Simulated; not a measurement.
## CdAg under compression and expansion

```cif
data_structure
_symmetry_space_group_name_H-M 'Pm-3m'
_symmetry_Int_Tables_number 221
_cell_length_a 3.3527
_cell_length_b 3.3527
_cell_length_c 3.3527
_cell_angle_alpha 90.000
_cell_angle_beta 90.000
_cell_angle_gamma 90.000
_cell_volume 37.69
loop_
_atom_site_label
_atom_site_type_symbol
_atom_site_symmetry_multiplicity
_atom_site_Wyckoff_symbol
_atom_site_fract_x
_atom_site_fract_y
_atom_site_fract_z
_atom_site_occupancy
Cd1 Cd 1 b 0.50000 0.50000 0.50000 1
Ag1 Ag 1 a 0.00000 0.00000 0.00000 1
```

The runs use the primitive cell with vectors (3.353, 0.000, 0.000), (0.000, 3.353, 0.000), (0.000, 0.000, 3.353) Å, to which the k mesh refers.

Structure from Materials Project entry mp-2642 (possibly hypothetical), not relaxed further.

Methods: DFT, r2SCAN, all-electron LAPW, scalar-relativistic; DFT, r2SCAN, PAW with the program's default frozen-core files, scalar-relativistic.

For LAPW: a Γ-centred 11×11×11 k mesh, Fermi–Dirac smearing of 0.05 eV, basis error target 1 meV/atom, no spin polarisation. PAW takes a cutoff of 500 eV at this cell (files made with PBE, cores remade for this functional). The runs share mesh, smearing and spin set-up. Plane-wave (PAW) pressures include the program's estimate of the Pulay term.

The cell above is scaled evenly, with fractional coordinates and shape held.

```
V/V(cell)  V (Å³/atom)  P, LAPW (GPa)  P, PAW (GPa)  free energy over the lowest listed, PAW (meV/atom)
   0.9405       17.722           5.40          5.36                                                14.9
   0.9800       18.467           1.11          1.08                                                 0.4
   1.0000       18.843          -0.67         -0.69                                                 0.0
   1.0200       19.220          -2.22         -2.24                                                 3.5
   1.0600       19.974          -4.75         -4.76                                                20.2
```

(1) What do Birch–Murnaghan fits to the pressures give?

Answers

(1) LAPW: V0 = 18.70 Å³/atom, B0 = 87 GPa, B0′ = 5.7; PAW: V0 = 18.69 Å³/atom, B0 = 87 GPa, B0′ = 5.7.

Cost: 10 timed runs behind this (inputs of 2 atoms) took 7.7 to 38 s of wall time each (median 21 s), on one thread of Arm Neoverse V1. Launch command: `dft run input.yaml --threads 1 --pin off --max-ram 2048MiB --backend cpu --events-out ev --progress --plain --runs-dir out`. The hosts were shared with other jobs. The program was a development build.
